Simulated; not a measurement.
A plane-wave DFT run (scalar-relativistic PAW potentials unless the input names others): input and command.

```yaml
crystal:
  lattice:
    - [-2.893083528, 0.0, -2.893083528]
    - [0.0, -2.893083528, -2.893083528]
    - [-2.893083528, -2.893083528, 0.0]
  atoms:
    - { symbol: Al, position: [0.0, 0.0, 0.0] }
    - { symbol: Al, position: [0.5, 0.5, 0.5] }
    - { symbol: Ni, position: [0.2577771692, 0.2577771692, 0.2422228308] }
    - { symbol: Ni, position: [0.7422228308, 0.7422228308, 0.7577771692] }
basis:
  ecutwfc: 420
kpoints:
  mp_grid: { grid: [18, 18, 18] }
hamiltonian:
  xc: pbe
scf:
  occupations: { method: gaussian, width: 0.15 }
  max_iter: 60
output:
  forces: true
  eigenvalues: true
  stress: true
magnetization:
  spin_polarized: true
  initial_magnetization: 7
```

```bash
dft run input.yaml --threads 2 --pin off --max-ram 5120MiB --backend cpu --events-out ev --progress --plain --runs-dir out
```

Abridged log:
```
Warning: where an SCF of this run starts from atoms to list the orders of its open shells, Al (sites 0, 1, from 0) starts with 1.00 μB on its 3p shell, in the place of the 1.75 μB that the deck gives it: its open shells can hold no more by Hund's first rule. To start from spheres of the given moment, type scf.initial_density.shell_occupations: []
Basis set: ecut = 420 eV, 941 PW (Γ), exchange–correlation on 60×60×60 points (8 copies of the dense FFT grid, shifted against one another)
Bands: 30, of which v1, the nominal top of the filled ones, is band 21 counted from 1 (20 counted from 0)
Symmetry: 16 space group operations
k-points: 480 of 5832
SCF iter   1: F=—  HF=-12742.228241 eV  |F-HF|=—  |Δ(HF+E_count)|=         —  Δρ=9.50e-2 (↑2.34e-2 ↓9.50e-2) dr2=3.90e0  dr2_m=9.08e-1  M=7.000 μB ∫|m|=7.000 μB  β_m=0.30  ethr=3.10e-3  ⟨swp⟩=6.3  Hψ=122692  notcnv=0
Mixer restart at iter 1: flushing history
spin=Collinear: Kerker preconditioning applied to the charge; magnetization (m = ρ↑ − ρ↓) channel mixes plain (no charge-response kernel on spin).
SCF iter   2: F=—  HF=-12752.323158 eV  |F-HF|=—  |Δ(HF+E_count)|=         —  Δρ=2.07e-1 (↑1.26e-1 ↓2.07e-1) dr2=2.96e0  dr2_m=1.22e1  M=0.655 μB ∫|m|=0.655 μB  β_m=0.30  ethr=3.10e-3  ⟨swp⟩=2.2  Hψ=54029  notcnv=0  defer=1695
Mixer restart at iter 2: flushing history
SCF iter   3: F=—  HF=-12754.615226 eV  |F-HF|=—  |Δ(HF+E_count)|=    2.29e0  Δρ=1.33e-1 (↑1.09e-1 ↓1.33e-1) dr2=7.22e-1  dr2_m=6.48e0  M=0.498 μB ∫|m|=0.498 μB  β_m=0.63  ethr=3.10e-3  ⟨swp⟩=2.2  Hψ=51060  notcnv=0  defer=692
SCF iter   4: F=—  HF=-12758.456654 eV  |F-HF|=—  |Δ(HF+E_count)|=    3.84e0  Δρ=9.81e-2 (↑6.13e-2 ↓9.81e-2) dr2=7.95e0  dr2_m=1.68e-1  M=0.063 μB ∫|m|=0.064 μB  β_m=0.48  ethr=1.72e-3  ⟨swp⟩=2.3  Hψ=58516  notcnv=0  defer=2101
SCF iter   5: F=—  HF=-12757.125997 eV  |F-HF|=—  |Δ(HF+E_count)|=    1.33e0  Δρ=8.51e-3 (↑8.14e-3 ↓8.51e-3) dr2=1.98e-1  dr2_m=1.41e-3  M=0.013 μB ∫|m|=0.023 μB  β_m=0.73  ethr=1.72e-3  ⟨swp⟩=3.0  Hψ=64937  notcnv=0  defer=2092
SCF iter   6: F=—  HF=-12757.055651 eV  |F-HF|=—  |Δ(HF+E_count)|=   7.03e-2  Δρ=2.24e-3 (↑2.24e-3 ↓2.23e-3) dr2=1.06e-2  dr2_m=4.55e-5  M=0.001 μB ∫|m|=0.003 μB  β_m=0.87  ethr=4.71e-4  ⟨swp⟩=2.7  Hψ=51292  notcnv=0  defer=2086
SCF iter   7: F=—  HF=-12757.060700 eV  |F-HF|=—  |Δ(HF+E_count)|=   5.05e-3  Δρ=4.60e-3 (↑4.60e-3 ↓4.51e-3) dr2=2.35e-2  dr2_m=1.17e-6  M=0.000 μB ∫|m|=0.000 μB  β_m=0.87  ethr=2.53e-5  ⟨swp⟩=2.0  Hψ=40404  notcnv=0  defer=2095
SCF iter   8: F=—  HF=-12757.059017 eV  |F-HF|=—  |Δ(HF+E_count)|=   1.68e-3  Δρ=6.73e-4 (↑6.73e-4 ↓5.52e-4) dr2=4.67e-4  dr2_m=2.37e-6  M= 0.000 μB ∫|m|=0.000 μB  β_m=0.93  ethr=2.53e-5  ⟨swp⟩=2.4  Hψ=45569  notcnv=0  defer=2094
SCF iter   9: F=—  HF=-12757.058953 eV  |F-HF|=—  |Δ(HF+E_count)|=   6.37e-5  Δρ=1.09e-4 (↑1.09e-4 ↓9.63e-5) dr2=1.79e-5  dr2_m=3.14e-8  M=0.000 μB ∫|m|=0.000 μB  β_m=0.97  ethr=1.11e-6  ⟨swp⟩=2.1  Hψ=45539  notcnv=0  defer=2095
SCF iter  10: F=—  HF=-12757.058940 eV  |F-HF|=—  |Δ(HF+E_count)|=   1.28e-5  Δρ=6.24e-5 (↑6.24e-5 ↓5.81e-5) dr2=5.61e-6  dr2_m=2.88e-9  M=0.000 μB ∫|m|=0.000 μB  β_m=0.98  ethr=4.27e-8  ⟨swp⟩=1.1  Hψ=29731  notcnv=0  defer=2095
SCF iter  11: F=—  HF=-12757.058940 eV  |F-HF|=—  |Δ(HF+E_count)|=   6.07e-7  Δρ=3.03e-6 (↑1.47e-6 ↓3.03e-6) dr2=5.24e-9  dr2_m=6.66e-10  M=0.000 μB ∫|m|=0.000 μB  β_m=0.99  ethr=1.34e-8  ⟨swp⟩=2.0  Hψ=34287  notcnv=0  defer=2095
SCF iter  12: F=—  HF=-12757.058940 eV  |F-HF|=—  |Δ(HF+E_count)|=   5.20e-9  Δρ=1.62e-6 (↑1.37e-6 ↓1.62e-6) dr2=3.17e-9  dr2_m=7.18e-12  M=0.000 μB ∫|m|=0.000 μB  β_m=1.00  ethr=1.25e-11  ⟨swp⟩=2.0  Hψ=48059  notcnv=0  defer=2095
SCF iter  13: F=-12757.058940 eV  HF=-12757.058940 eV  |F-HF|=2.55e-11  |Δ(HF+E_count)|=  1.46e-11  Δρ=1.53e-7 (↑1.53e-7 ↓1.47e-7) dr2=2.79e-11  dr2_m=2.20e-14  M= 0.000 μB ∫|m|=0.000 μB  ethr=7.54e-12  ⟨swp⟩=7.3  Hψ=116782  notcnv=0
SCF 1 converged in 13 iterations: F = -12757.058940 eV  dr2 = 2.79e-11
WARN: the starting moments were not kept: the SCF closed with an absolute magnetisation of 1.4e-7 μB, where they sum to 7 μB in size (4 sites). That is at most 0.1 of that sum. Measured as dr2_m measures the in/out step, that magnetisation stands 5.7e-15 eV from none, at or under the dr2_threshold of 1.0e-7 eV: it is no larger than a step whose dr2_m would equal this threshold. The system may hold no moment; this SCF shows only that its start led to no more than that. To try another start: raise the starting moments (crystal.atoms[].spin, magnetization.per_species, magnetization.initial_magnet ...
SCF converged after 13 iterations
Magnetization:  0.0000 μB (21.0000 up, 21.0000 down)
Absolute magnetization: 0.0000 μB (∫|ρ↑−ρ↓|, with the PAW one-centre terms)
Spin contamination: 0.0000 ħ² per cell (⟨S²⟩ above its minimum at these occupations)
Per-site moments (μB) at R_I (Å): [(-1.64555719e-8, 1.02290730), (-1.64555720e-8, 1.02290730), (-2.16138686e-8, 1.02290730), (-2.16138686e-8, 1.02290730)]
Free energy (F): -12757.058940 eV
Harris-Foulkes:  -12757.058940 eV  (|F-HF|=2.55e-11)
Internal energy: -12757.040420 eV  (E = F + TS)
E sigma→0 (E₀):  -12757.049680 eV
Entropy (-TS):   -0.018520 eV (-4.630 meV/atom)
Fermi energy:    13.768673 eV
--- Forces (eV/Å), atoms counted from 1 ---
  atom   1  Al     0.00000000     0.00000000     0.00000000
  atom   2  Al     0.00000000     0.00000000     0.00000000
  atom   3  Ni     0.00000000     0.00000000     0.26214207
  atom   4  Ni     0.00000000     0.00000000    -0.26214207
--- Stress (GPa, compression-positive) ---
        0.125027       0.000000       0.000000
        0.000000       0.125027       0.000000
        0.000000       0.000000       0.347073
  P = ⅓ Tr σ = 0.1990 GPa (1.990 kbar)
```

Apart from outputs and empty bands, the input differs from a reference run on usual settings in magnetization: not typed → {"spin_polarized": true, "initial_magnetization": 7}; scf.max_iter: not typed → 60. The reference, at the same geometry (not necessarily relaxed), gave pressure 0.20 GPa, largest force 0.262 eV/Å, no gap on the mesh. This run converged in 13 SCF iterations (reference: 6) with an energy at zero smearing within 0.01 meV/atom of the reference's, pressure 0.20 GPa, largest force 0.262 eV/Å, no gap on the mesh.

Time: 42 s on 2 threads of Arm Neoverse V2, on a shared host, peak memory 1.1 GiB.